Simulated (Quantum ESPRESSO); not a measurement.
# Cu (Fm-3m) in Quantum ESPRESSO: further runs, part 2 of 2

Quantum ESPRESSO 7.5.

### Step 3. Phonon dispersion, PBEsol

File pw.in:

```
&CONTROL
  calculation = 'scf'
  prefix = 'pwscf'
  outdir = './tmp'
  pseudo_dir = './pseudo'
  tprnfor = .true.
  tstress = .true.
  disk_io = 'low'
/
&SYSTEM
  ibrav = 0
  A = 2.55619101
  nat = 1
  ntyp = 1
  ecutwfc = 56
  ecutrho = 448
  nbnd = 16
  occupations = 'smearing'
  smearing = 'mv'
  degauss = 0.01469973
/
&ELECTRONS
  conv_thr = 2d-10
  electron_maxstep = 120
  mixing_beta = 0.5
/
ATOMIC_SPECIES
Cu    63.5460 cu_pbesol_v1.2.uspp.F.UPF
CELL_PARAMETERS alat
   0.0000000000    0.7071067823    0.7071067823
   0.7071067823    0.0000000000    0.7071067823
   0.7071067823    0.7071067823    0.0000000000
ATOMIC_POSITIONS alat
Cu     0.0000000000    0.0000000000    0.0000000000
K_POINTS automatic
14 14 14 0 0 0
```

File relax.in:

```
&CONTROL
  calculation = 'vc-relax'
  prefix = 'pwscf'
  outdir = './tmp'
  pseudo_dir = './pseudo'
  tprnfor = .true.
  tstress = .true.
  disk_io = 'low'
  nstep = 40
  forc_conv_thr = 0.0001
  etot_conv_thr = 1d-06
/
&SYSTEM
  ibrav = 0
  A = 2.55619101
  nat = 1
  ntyp = 1
  ecutwfc = 56
  ecutrho = 448
  nbnd = 16
  occupations = 'smearing'
  smearing = 'mv'
  degauss = 0.01469973
/
&ELECTRONS
  conv_thr = 2d-10
  electron_maxstep = 120
  mixing_beta = 0.5
/
&IONS
  ion_dynamics = 'bfgs'
/
&CELL
  cell_dynamics = 'bfgs'
  press = 0
  press_conv_thr = 0.2
/
ATOMIC_SPECIES
Cu    63.5460 cu_pbesol_v1.2.uspp.F.UPF
CELL_PARAMETERS alat
   0.0000000000    0.7071067823    0.7071067823
   0.7071067823    0.0000000000    0.7071067823
   0.7071067823    0.7071067823    0.0000000000
ATOMIC_POSITIONS alat
Cu     0.0000000000    0.0000000000    0.0000000000
K_POINTS automatic
14 14 14 0 0 0
```

File scf2.in:

```
&CONTROL
  calculation = 'scf'
  prefix = 'pwscf'
  outdir = './tmp'
  pseudo_dir = './pseudo'
  tprnfor = .true.
  tstress = .true.
  disk_io = 'low'
/
&SYSTEM
  ibrav = 0
  A = 2.5215423
  nat = 1
  ntyp = 1
  ecutwfc = 56
  ecutrho = 448
  nbnd = 16
  occupations = 'smearing'
  smearing = 'mv'
  degauss = 0.01469973
/
&ELECTRONS
  conv_thr = 1d-13
  electron_maxstep = 120
  mixing_beta = 0.5
  startingpot = 'file'
  startingwfc = 'file'
/
ATOMIC_SPECIES
Cu    63.5460 cu_pbesol_v1.2.uspp.F.UPF
CELL_PARAMETERS alat
   0.0000000000    0.7071067803    0.7071067803
   0.7071067803    0.0000000000    0.7071067803
   0.7071067803    0.7071067803    0.0000000000
ATOMIC_POSITIONS alat
Cu     0.0000000000    0.0000000000    0.0000000000
K_POINTS automatic
14 14 14 0 0 0
```

File ph.in:

```
phonon_bands of Cu
&INPUTPH
  prefix = 'pwscf'
  outdir = './tmp'
  tr2_ph = 1d-18
  fildyn = 'dyn'
  niter_ph = 90
  alpha_mix(1) = 0.4
  ldisp = .true.
  nq1 = 2
  nq2 = 2
  nq3 = 2
/
```

File q2r.in:

```
&INPUT
  fildyn = 'dyn'
  zasr = 'crystal'
  flfrc = 'fc'
/
```

File matdyn.in:

```
&INPUT
  asr = 'crystal'
  flfrc = 'fc'
  flfrq = 'freq'
  q_in_cryst_coord = .true.
  flvec = ' '
/
80
 0.0000000000  0.0000000000  0.0000000000
 0.0454545455  0.0000000000  0.0454545455
 0.0909090909  0.0000000000  0.0909090909
 0.1363636364  0.0000000000  0.1363636364
 0.1818181818  0.0000000000  0.1818181818
 0.2272727273  0.0000000000  0.2272727273
 0.2727272727  0.0000000000  0.2727272727
 0.3181818182  0.0000000000  0.3181818182
 0.3636363636  0.0000000000  0.3636363636
 0.4090909091  0.0000000000  0.4090909091
 0.4545454545  0.0000000000  0.4545454545
 0.5000000000  0.0000000000  0.5000000000
 0.5000000000  0.0500000000  0.5500000000
 0.5000000000  0.1000000000  0.6000000000
 0.5000000000  0.1500000000  0.6500000000
 0.5000000000  0.2000000000  0.7000000000
 0.5000000000  0.2500000000  0.7500000000
 0.4687500000  0.2812500000  0.7500000000
 0.4375000000  0.3125000000  0.7500000000
 0.4062500000  0.3437500000  0.7500000000
 0.3750000000  0.3750000000  0.7500000000
 0.3461538462  0.3461538462  0.6923076923
 0.3173076923  0.3173076923  0.6346153846
 0.2884615385  0.2884615385  0.5769230769
 0.2596153846  0.2596153846  0.5192307692
 0.2307692308  0.2307692308  0.4615384615
 0.2019230769  0.2019230769  0.4038461538
 0.1730769231  0.1730769231  0.3461538462
 0.1442307692  0.1442307692  0.2884615385
 0.1153846154  0.1153846154  0.2307692308
 0.0865384615  0.0865384615  0.1730769231
 0.0576923077  0.0576923077  0.1153846154
 0.0288461538  0.0288461538  0.0576923077
 0.0000000000  0.0000000000  0.0000000000
 0.0454545455  0.0454545455  0.0454545455
 0.0909090909  0.0909090909  0.0909090909
 0.1363636364  0.1363636364  0.1363636364
 0.1818181818  0.1818181818  0.1818181818
 0.2272727273  0.2272727273  0.2272727273
 0.2727272727  0.2727272727  0.2727272727
 0.3181818182  0.3181818182  0.3181818182
 0.3636363636  0.3636363636  0.3636363636
 0.4090909091  0.4090909091  0.4090909091
 0.4545454545  0.4545454545  0.4545454545
 0.5000000000  0.5000000000  0.5000000000
 0.5178571429  0.4642857143  0.5178571429
 0.5357142857  0.4285714286  0.5357142857
 0.5535714286  0.3928571429  0.5535714286
 0.5714285714  0.3571428571  0.5714285714
 0.5892857143  0.3214285714  0.5892857143
 0.6071428571  0.2857142857  0.6071428571
 0.6250000000  0.2500000000  0.6250000000
 0.5937500000  0.2500000000  0.6562500000
 0.5625000000  0.2500000000  0.6875000000
 0.5312500000  0.2500000000  0.7187500000
 0.5000000000  0.2500000000  0.7500000000
 0.5000000000  0.2750000000  0.7250000000
 0.5000000000  0.3000000000  0.7000000000
 0.5000000000  0.3250000000  0.6750000000
 0.5000000000  0.3500000000  0.6500000000
 0.5000000000  0.3750000000  0.6250000000
 0.5000000000  0.4000000000  0.6000000000
 0.5000000000  0.4250000000  0.5750000000
 0.5000000000  0.4500000000  0.5500000000
 0.5000000000  0.4750000000  0.5250000000
 0.5000000000  0.5000000000  0.5000000000
 0.4861111111  0.4861111111  0.5277777778
 0.4722222222  0.4722222222  0.5555555556
 0.4583333333  0.4583333333  0.5833333333
 0.4444444444  0.4444444444  0.6111111111
 0.4305555556  0.4305555556  0.6388888889
 0.4166666667  0.4166666667  0.6666666667
 0.4027777778  0.4027777778  0.6944444444
 0.3888888889  0.3888888889  0.7222222222
 0.3750000000  0.3750000000  0.7500000000
 0.6250000000  0.2500000000  0.6250000000
 0.5937500000  0.1875000000  0.5937500000
 0.5625000000  0.1250000000  0.5625000000
 0.5312500000  0.0625000000  0.5312500000
 0.5000000000  0.0000000000  0.5000000000
```

File matdyn_dos.in:

```
&INPUT
  asr = 'crystal'
  flfrc = 'fc'
  dos = .true.
  fldos = 'phdos'
  nk1 = 21
  nk2 = 21
  nk3 = 21
  deltaE = 1
  flvec = ' '
  flfrq = ' '
/
```

File matdyn_mesh.in:

```
&INPUT
  asr = 'crystal'
  flfrc = 'fc'
  flfrq = 'mesh'
  q_in_cryst_coord = .true.
  flvec = ' '
/
1000
 0.05000000  0.05000000  0.05000000
 0.05000000  0.05000000  0.15000000
 0.05000000  0.05000000  0.25000000
[... 997 further points of the even 10 x 10 x 10 mesh, shifted by half a step ...]
```

Potentials or basis: GBRV 1.5 PBEsol.

The run is started by

```sh
$ OMP_NUM_THREADS=1 pw.x -in pw.in > pw.out
$ OMP_NUM_THREADS=1 pw.x -in relax.in > relax.out
$ OMP_NUM_THREADS=1 pw.x -in scf2.in > scf2.out
$ OMP_NUM_THREADS=1 ph.x -in ph.in > ph.out
$ OMP_NUM_THREADS=1 q2r.x -in q2r.in > q2r.out
$ OMP_NUM_THREADS=1 matdyn.x -in matdyn.in > matdyn.out
$ OMP_NUM_THREADS=1 matdyn.x -in matdyn_dos.in > matdyn_dos.out
$ OMP_NUM_THREADS=1 matdyn.x -in matdyn_mesh.in > matdyn_mesh.out
```

pw.out:

```text
This program is part of the open-source Quantum ESPRESSO suite
     for quantum simulation of materials; please cite
         "P. Giannozzi et al., J. Phys.:Condens. Matter 21 395502 (2009);
         "P. Giannozzi et al., J. Phys.:Condens. Matter 29 465901 (2017);
         "P. Giannozzi et al., J. Chem. Phys. 152 154105 (2020);
     in publications or presentations arising from this work. More details at

     Message from routine setup:
     using ibrav=0 with symmetry is DISCOURAGED, use correct ibrav instead

     G-vector sticks info
     --------------------
     sticks:   dense  smooth     PW     G-vecs:    dense   smooth      PW
     Sum         721     361    121                12675     4573     893

     Using Slab Decomposition

     bravais-lattice index     =            0
     lattice parameter (alat)  =       4.8305  a.u.
     unit-cell volume          =      79.7006 (a.u.)^3
     number of atoms/cell      =            1
     number of atomic types    =            1
     number of electrons       =        19.00
     number of Kohn-Sham states=           16
     kinetic-energy cutoff     =      56.0000  Ry
     charge density cutoff     =     448.0000  Ry
     scf convergence threshold =      2.0E-10
     mixing beta               =       0.5000
     number of iterations used =            8  plain     mixing
     Exchange-correlation= SLA  PW   PSX  PSC
                           (   1   4  10   8   0   0   0)

     celldm(1)=   4.830501  celldm(2)=   0.000000  celldm(3)=   0.000000
     celldm(4)=   0.000000  celldm(5)=   0.000000  celldm(6)=   0.000000

     crystal axes: (cart. coord. in units of alat)
               a(1) = (   0.000000   0.707107   0.707107 )
               a(2) = (   0.707107   0.000000   0.707107 )
               a(3) = (   0.707107   0.707107   0.000000 )

     reciprocal axes: (cart. coord. in units 2 pi/alat)
               b(1) = ( -0.707107  0.707107  0.707107 )
               b(2) = (  0.707107 -0.707107  0.707107 )
               b(3) = (  0.707107  0.707107 -0.707107 )

     PseudoPot. # 1 for Cu read from file:
     cu_pbesol_v1.2.uspp.F.UPF
     Pseudo is Ultrasoft + core correction, Zval = 19.0
     Generated by new atomic code, or converted to UPF format
     Using radial grid of  867 points,  6 beta functions with:
                l(1) =   0
                l(2) =   0
                l(3) =   1
                l(4) =   1
                l(5) =   2
                l(6) =   2
     Q(r) pseudized with  8 coefficients,  rinner =    1.150   1.150   1.150
                                                       1.150   1.150

     atomic species   valence    mass     pseudopotential
     Cu               19.00    63.54600     Cu( 1.00)

     48 Sym. Ops., with inversion, found

   Cartesian axes

     site n.     atom                  positions (alat units)
         1        Cu     tau(   1) = (   0.0000000   0.0000000   0.0000000  )

     number of k points=   104  Marzari-Vanderbilt smearing, width (Ry)=  0.0147

     Number of k-points >= 100: set verbosity='high' to print them.

     Dense  grid:    12675 G-vectors     FFT dimensions: (  36,  36,  36)

     Smooth grid:     4573 G-vectors     FFT dimensions: (  24,  24,  24)

     Check: negative core charge=   -0.000002

     Initial potential from superposition of free atoms

     starting charge      18.0000, renormalised to      19.0000
     Starting wfcs are   13 randomized atomic wfcs +    3 random wfcs

     Self-consistent Calculation

     iteration #  1     ecut=    56.00 Ry     beta= 0.50
     Davidson diagonalization with overlap
     ethr =  1.00E-02,  avg # of iterations =  5.9

     total energy              =    -400.78827840 Ry
     estimated scf accuracy    <       5.42564121 Ry

     iteration #  2     ecut=    56.00 Ry     beta= 0.50
     Davidson diagonalization with overlap
     ethr =  1.00E-02,  avg # of iterations =  3.1

     total energy              =    -402.94645060 Ry
     estimated scf accuracy    <       5.85249120 Ry

     iteration #  3     ecut=    56.00 Ry     beta= 0.50
     Davidson diagonalization with overlap
     ethr =  1.00E-02,  avg # of iterations =  2.0

     total energy              =    -403.52522628 Ry
     estimated scf accuracy    <       0.30197733 Ry

     iteration #  4     ecut=    56.00 Ry     beta= 0.50
     Davidson diagonalization with overlap
     ethr =  1.59E-03,  avg # of iterations =  1.3

     total energy              =    -403.53993644 Ry
     estimated scf accuracy    <       0.11239048 Ry

     iteration #  5     ecut=    56.00 Ry     beta= 0.50
     Davidson diagonalization with overlap
     ethr =  5.92E-04,  avg # of iterations =  1.1
[... 78 lines left out ...]
     total energy              =    -403.51244701 Ry
     estimated scf accuracy    <          3.9E-09 Ry

     iteration # 17     ecut=    56.00 Ry     beta= 0.50
     Davidson diagonalization with overlap
     ethr =  1.75E-11,  avg # of iterations =  1.0

     total energy              =    -403.51244701 Ry
     estimated scf accuracy    <          3.1E-10 Ry

     iteration # 18     ecut=    56.00 Ry     beta= 0.50
     Davidson diagonalization with overlap
     ethr =  1.61E-12,  avg # of iterations =  1.4

     total energy              =    -403.51244701 Ry
     estimated scf accuracy    <          2.2E-10 Ry

     iteration # 19     ecut=    56.00 Ry     beta= 0.50
     Davidson diagonalization with overlap
     ethr =  1.15E-12,  avg # of iterations =  1.7

     End of self-consistent calculation

     Number of k-points >= 100: set verbosity='high' to print the bands.

     the Fermi energy is    15.8320 ev

!    total energy              =    -403.51244701 Ry
     estimated scf accuracy    <          4.9E-11 Ry
     smearing contrib. (-TS)   =       0.00014483 Ry
     internal energy E=F+TS    =    -403.51259185 Ry

     The total energy is F=E-TS. E is the sum of the following terms:
     one-electron contribution =    -268.19152511 Ry
     hartree contribution      =     145.35545755 Ry
     xc contribution           =     -38.39164644 Ry
     ewald contribution        =    -242.28487785 Ry

     convergence has been achieved in  19 iterations

     Forces acting on atoms (cartesian axes, Ry/au):

     atom    1 type  1   force =     0.00000000    0.00000000    0.00000000

     Total force =     0.000000     Total SCF correction =     0.000000

     Computing stress (Cartesian axis) and pressure

          total   stress  (Ry/bohr**3)                   (kbar)     P=      -64.28
  -0.00043696  -0.00000000  -0.00000000          -64.28       -0.00       -0.00
  -0.00000000  -0.00043696  -0.00000000           -0.00      -64.28       -0.00
  -0.00000000  -0.00000000  -0.00043696           -0.00       -0.00      -64.28

=------------------------------------------------------------------------------=
   JOB DONE.
=------------------------------------------------------------------------------=
```

Results:

| Property | Result |
| --- | --- |
| Free energy | -5490.0752 eV |
| Relaxed volume | 11.34 Å³/atom |
| Relaxed cell | a = 2.522 Å, b = 2.522 Å, c = 2.522 Å, α = 60.00°, β = 60.00°, γ = 60.00° |
| Space group after relaxing (to 0.05 Å) | Fm-3m (No. 225) |
| Pressure after relaxing | -0.2 GPa |
| Band gap on the k mesh | none (metal or under the smearing width) |
| Highest phonon frequency | 264 cm⁻¹ |
| Zero-point energy | 0.032 eV/atom |

Step by step:
```tsv
step	energy change (eV)	largest force (eV/Å)	pressure (GPa)	volume (Å³)
1	0.0000	0.0000	-6.43	11.81
2	-0.0096	0.0000	-1.29	11.43
3	-0.0100	0.0000	0.02	11.34
4	-0.0100	0.0000	0.00	11.34
```

Final structure:
```yaml
crystal:
  lattice:
    - [0.00000, 1.78300, 1.78300]
    - [1.78300, 0.00000, 1.78300]
    - [1.78300, 1.78300, 0.00000]
  atoms:
    - { symbol: Cu, position: [0.00000, 0.00000, 0.00000] }
```

Phonon frequencies in cm⁻¹ (negative: imaginary):
| q point | frequencies |
| --- | --- |
| (0.000, 0.000, 0.000) | 0 0 0 |
| (0.318, 0.000, 0.318) | 151 151 218 |
| (0.500, 0.150, 0.650) | 180 199 245 |
| (0.346, 0.346, 0.692) | 156 222 228 |
| (0.144, 0.144, 0.288) | 73 112 168 |
| (0.091, 0.091, 0.091) | 34 34 74 |
| (0.409, 0.409, 0.409) | 117 117 254 |
| (0.589, 0.321, 0.589) | 151 199 242 |
| (0.500, 0.275, 0.725) | 177 221 225 |
| (0.500, 0.450, 0.550) | 127 135 262 |
| (0.431, 0.431, 0.639) | 142 178 250 |
| (0.562, 0.125, 0.562) | 175 190 253 |

Phonon frequencies at the corners of the path (cm⁻¹, interpolated; i marks imaginary ones):
| point | frequencies |
| --- | --- |
| Γ | 0 0 0 |
| X | 179 179 259 |
| W | 180 223 223 |
| K | 164 213 239 |
| L | 122 122 264 |
| U | 164 213 239 |

Phonon states per cell in windows of 20 cm⁻¹ (negative: imaginary):
```csv
from (cm⁻¹),total
0,0.00
20,0.01
40,0.03
60,0.06
80,0.11
100,0.20
120,0.39
140,0.44
160,0.47
180,0.28
200,0.25
220,0.37
240,0.38
260,0.01
```

Harmonic thermodynamics per atom at this volume (zero-point energy 32.5 meV, Debye temperature from the second moment 338 K):
| T (K) | free energy (meV) | entropy (k_B) | heat capacity Cv (k_B) |
| --- | --- | --- | --- |
| 50 | 32.2 | 0.24 | 0.66 |
| 100 | 29.4 | 1.10 | 1.82 |
| 200 | 12.7 | 2.67 | 2.62 |
| 298.15 | -14.7 | 3.76 | 2.82 |
| 500 | -94.2 | 5.25 | 2.93 |
| 800 | -249.3 | 6.64 | 2.97 |

Caveat: the q mesh is small, so phonon branches between its points and thermal values are rough.
